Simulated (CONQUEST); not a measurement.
# AlAs (F-43m) in CONQUEST: a series of runs

The runs below take AlAs through single point, with PBE.

All numbers are computed with CONQUEST 1.3; they aren't measurements. Logs are shortened: lines on timing, memory, paths and dates and some standing lists are left out, and cuts for length are marked.

## Step 1: The undisturbed crystal

The structure is cubic, space group F-43m (No. 216). Conventional cell: a = 5.661 Å, b = 5.661 Å, c = 5.661 Å, α = 90.00°, β = 90.00°, γ = 90.00°. Around As (site symmetry -43m) lie 4 Al at 2.45 Å. Al (site symmetry -43m) is surrounded by 4 As at 2.45 Å.

## Step 2: Single point, PBE (atoms moved at random, drawn with an rms of 0.05 Å)

File Conquest_input:

```
IO.Title AlAs
IO.Coordinates coords.dat
IO.FractionalAtomicCoords T
IO.Iprint 2
IO.Iprint_init 1
General.NumberOfSpecies 2
General.PseudopotentialType hamann
AtomMove.TypeOfRun static
AtomMove.FullStress T
Grid.GridCutoff 120
DM.SolutionMethod diagon
Diag.MPMesh T
Diag.GammaCentred T
Diag.MPMeshX 7
Diag.MPMeshY 7
Diag.MPMeshZ 5
Diag.kT 0.00183747
minE.SCTolerance 1e-6
Basis.MultisiteSF T
Multisite.LFD T
Multisite.Smear T
SC.MaxIters 100
IO.AtomChargeOutput T
%block ChemicalSpeciesLabel
1 74.920 As
2 26.980 Al
%endblock
%block As
Atom.NumberOfSupports 9
Atom.MultisiteRange 5
Atom.LFDRange 5
%endblock
%block Al
Atom.NumberOfSupports 4
Atom.MultisiteRange 5
Atom.LFDRange 5
%endblock
```

File coords.dat:

```
    7.5641769610     0.0000000000     0.0000000000
    0.0000000000     7.5641769610     0.0000000000
    0.0000000000     0.0000000000    10.6973616463
4
  0.4872125000   0.9977345000   0.7495565000 1 T T T
  0.9872125000   0.4977345000   0.2495565000 1 T T T
  0.4986945000   0.5044495000   0.4926635000 2 T T T
  0.9986945000   0.0044495000   0.9926635000 2 T T T
```

Potentials or basis: PseudoDojo NC PBE, DZP, multi-site functions of range 5 bohr, grid cutoff 120 Ha.

Launch:

```
> Conquest
```

Standard output:

```text
Simulation cell dimensions:     7.5642 a0 x     7.5642 a0 x    10.6974 a0

      Atomic coordinates (a0)
         Atom         X         Y         Z  Species
            1    3.6854    7.5470    8.0183        1
            2    7.4675    3.7650    2.6696        1
            3    3.7722    3.8157    5.2702        2
            4    7.5543    0.0337   10.6189        2

         Monkhorst-Pack mesh:   7 x   7 x   5 gamma-centred
        This calculation includes non-local pseudopotentials,
         with a maximum core radius of      8.23709393

    Job title: AlAs
    Job to be run: static calculation

    Ground state search:
      Support functions represented with PAO basis
      Multi-site SFs used with local filter diagonalisation
      Non-spin-polarised electrons
      Solving for the K matrix using diagonalisation
      Using Fermi-Dirac smearing

    Integration grid size:     40 x   40 x   60

    Integration grid spacing:  0.189 a0 x 0.189 a0 x 0.178 a0

    Number of species:  2
    --------------------------------------------------------
    |   #  mass (au)  Charge (e)  SF Rad (a0)  NSF  Label  |
    --------------------------------------------------------
    |   1     74.920      15.000       11.962    9  As     |
    |   2     26.980       3.000       13.237    4  Al     |
    --------------------------------------------------------

          PAOs are contracted to multi-site support functions
          SCF tolerance:                 0.00000100
          SCF iterations:               100

    The functional used will be GGA PBE96

           radial cut-off to be used is taken to be max PAO cut-off radius for this species:    6.962356

           greatest ang. mom. for making density from PAOs:  2

           radial cut-off to be used is taken to be max PAO cut-off radius for this species:    8.237094

           greatest ang. mom. for making density from PAOs:  2
    Minimum blocs/proc is     1500. Maximum blocs/proc is     1500
    set_atom_dens: In set_atomic_density, electrons :      36.000000000000
 matrix_size & matrix_size_padH =           26          26
    Init_SFcoeff: Time for making initial multi-site SF coeffficients:          11.79897400 ms

    Screened ion int: energy:    -165.212796247452 Ha

    new_SC_potl: Starting.  Tolerance:  0.10000E-05

    PulayMixSC: Starting Pulay mixing, A_up =  0.500 A_dn =  0.500
    PulayMixSC: Spin non-polarised calculation.
    Init_SFcoeff: Time for making initial multi-site SF coeffficients:          11.02157300 ms
          Harris-Foulkes Energy            :      -216.769375508431779 Ha
          (TS=0 as O(N) or entropic contribution is negligible)
          DFT Total Energy                 :      -216.747799071895429 Ha
          Total number of electrons        :        35.999999999999716
    PulayMixSC: Pulay iteration     1 residual:              0.22951E-02
    Init_SFcoeff: Time for making initial multi-site SF coeffficients:          11.03640800 ms
          Harris-Foulkes Energy            :      -216.757423031866892 Ha
          GroundState Energy (E-(1/2)TS)   :      -216.757423046315154 Ha
          Free Energy (E-TS)               :      -216.757423060763415 Ha
          DFT Total Energy                 :      -216.756580974001110 Ha
          Total number of electrons        :        36.000020389286902
    PulayMixSC: Pulay iteration     2 residual:              0.84951E-03
    Init_SFcoeff: Time for making initial multi-site SF coeffficients:          11.02056600 ms
          Harris-Foulkes Energy            :      -216.756597819031185 Ha
          GroundState Energy (E-(1/2)TS)   :      -216.756597833479447 Ha
          Free Energy (E-TS)               :      -216.756597847927708 Ha
          DFT Total Energy                 :      -216.756551914817521 Ha
          Total number of electrons        :        36.000032806555197
    PulayMixSC: Pulay iteration     3 residual:              0.24175E-03
    Init_SFcoeff: Time for making initial multi-site SF coeffficients:          12.75521100 ms
          Harris-Foulkes Energy            :      -216.756521183011273 Ha
          GroundState Energy (E-(1/2)TS)   :      -216.756521197459534 Ha
          Free Energy (E-TS)               :      -216.756521211907796 Ha
          DFT Total Energy                 :      -216.756521214301102 Ha
          Total number of electrons        :        36.000038320776248
    PulayMixSC: Pulay iteration     4 residual:              0.29462E-04
    Init_SFcoeff: Time for making initial multi-site SF coeffficients:          12.60108400 ms
          Harris-Foulkes Energy            :      -216.756541526680678 Ha
          GroundState Energy (E-(1/2)TS)   :      -216.756541541128939 Ha
          Free Energy (E-TS)               :      -216.756541555577201 Ha
          DFT Total Energy                 :      -216.756541522801768 Ha
          Total number of electrons        :        36.000039074431498
    PulayMixSC: Pulay iteration     5 residual:              0.85141E-06
    PulayMixSC: Reached SCF tolerance of  0.85141E-06 after      5 iterations
      | Number of electrons      =        36.000039
      |* band energy as 2Tr[K.H] =       -35.317584607415469 Ha
      |  screened ion-ion energy =      -165.212796247452189 Ha
      |  Ha correction           =        -0.810411739641952 Ha
      |  XC correction           =       -15.415739139319470 Ha
      | GS Energy as E-(1/2)TS   =      -216.756541541128939 Ha
      | Free Energy as E-TS      =      -216.756541555577201 Ha
      |* Harris-Foulkes energy   =      -216.756541526680678 Ha
      |* DFT total energy        =      -216.756541522801768 Ha
      |  estimated accuracy      =        -0.000000003878910 Ha

    force: Forces on atoms (Ha/a0)
    force:  Atom   X              Y              Z
    force:     1   0.0098558676   0.0043709535  -0.0078840703
    force:     2   0.0098558676   0.0043709535  -0.0078840703
    force:     3  -0.0097946830  -0.0045927529   0.0078678669
    force:     4  -0.0097946830  -0.0045927529   0.0078678669

    force: Maximum force :        0.00985587(Ha/a0) on atom         2 in x direction
    force: Force Residual:        0.01336665 Ha/a0
    force: Total stress:         -7.21338939     0.05789551     1.61398573 GPa
                             0.05787732    -4.54994249    -0.76561518
                             1.61344667    -0.76575573    -5.79914789
    force: Average pressure:      5.85415992 GPa

    force: Finished force
    get_E_and_F: Change in energy during last step of electronic optimisation: -0.20344E-04

    BIBLIOGRAPHY: Please consider citing the following references in the conquest.bib file

    CONQUEST:         Bowler2002pt, Miyazaki2004, Nakata2020
    Basis:            Bowler2019, Nakata2014, Nakata2015
    DM:               Bowler:2006xr
    Pseudopotentials: Hamann2013, Bowler2019
    XC functional:    Perdew1996
```

It took 39 s on 1 thread of Intel Xeon Platinum 8559C (Emerald Rapids), shared host; peak memory 0.78 GiB.

Results:

| Item | Value |
| --- | --- |
| Free energy | -5898.2460 eV |
| Pressure | 5.9 GPa |
| Largest force | 0.688 eV/Å |
| Band gap on the k mesh | 1.09 eV |

Forces on the atoms (eV/Å):
```
As   0.507  0.225 -0.405
As   0.507  0.225 -0.405
Al  -0.504 -0.236  0.405
Al  -0.504 -0.236  0.405
```

Caveat: multi-site functions contract the basis, which raises the energy a little and makes forces and stress less exact; an odd mesh through Γ misses points on the zone boundary, where band edges often lie; the basis of atomic orbitals isn't converged, which shifts pressures, moduli and gaps.

## Step 3: Single point, PBE (atoms moved at random, drawn with an rms of 0.05 Å)

Conquest_input, as its differences from that of step 2:

```diff
@@ -29,4 +29,4 @@
 Atom.NumberOfSupports 9
-Atom.MultisiteRange 5
-Atom.LFDRange 5
+Atom.MultisiteRange 6.5
+Atom.LFDRange 6.5
 %endblock
@@ -34,4 +34,4 @@
 Atom.NumberOfSupports 4
-Atom.MultisiteRange 5
-Atom.LFDRange 5
+Atom.MultisiteRange 6.5
+Atom.LFDRange 6.5
 %endblock
```

coords.dat is that of step 2.

Potentials or basis: PseudoDojo NC PBE, DZP, multi-site functions of range 6.5 bohr, grid cutoff 120 Ha.

Launch:

```
> Conquest
```

Run time: 42 s. Hardware: 1 thread of Intel Xeon Platinum 8559C (Emerald Rapids), shared host; peak memory 0.79 GiB.

Results (log left out):

| Quantity | Value |
| --- | --- |
| Free energy | -5898.2460 eV |
| Pressure | 5.9 GPa |
| Largest force | 0.688 eV/Å |
| Band gap on the k mesh | 1.09 eV |

Forces on the atoms (eV/Å):
```
As   0.507  0.225 -0.405
As   0.507  0.225 -0.405
Al  -0.504 -0.236  0.405
Al  -0.504 -0.236  0.405
```

Caveat: multi-site functions contract the basis, which raises the energy a little and makes forces and stress less exact; an odd mesh through Γ misses points on the zone boundary, where band edges often lie; the basis of atomic orbitals isn't converged, which shifts pressures, moduli and gaps.
